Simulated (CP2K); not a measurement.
## TiSe2 in CP2K: the effect of dispersion

Crystal: TiSe2.

```
Se Ti
1.0
     3.53600    0.00000    0.00000
    -1.76800    3.06227    0.00000
     0.00000    0.00000    6.00400
Se Ti
2 1
Cartesian
  1.7680 1.0208 4.4718
  0.0000 2.0415 1.5322
  0.0000 0.0000 0.0000
```

Alike in all runs:

```yaml
Program: CP2K 2026.2
Task: single point
Functional: r2SCAN
Potentials_or_basis: POTENTIAL_UZH Se GTH-SCAN-q6, Ti GTH-SCAN-q12; TZVP-MOLOPT-SCAN-GTH basis
Density_cutoff: 9184 eV
k_mesh: 9 × 9 × 5
Occupations: fermi-dirac, width 0.05 eV
Spin: no spin polarisation
```

```tsv
dispersion	pressure (GPa)	largest force (eV/Å)
none	?	?
D3(BJ)	-0.6	0.14
D4	0.1	0.15
rVV10	0.2	0.10
D3(BJ)+ATM	-0.4	0.14
```

Question: What does the run with dispersion none give?

Answer: Pressure 0.9 GPa; largest force 0.15 eV/Å.

Caveats: the basis of atomic orbitals isn't converged, which shifts pressures, moduli and gaps.

Timing: 5 timed runs behind this (inputs of 3 atoms) took 1.8 to 2 min of wall time each (median 1.9 min), on one thread of Arm Neoverse V1. The hosts were shared with other jobs, which can slow a run.
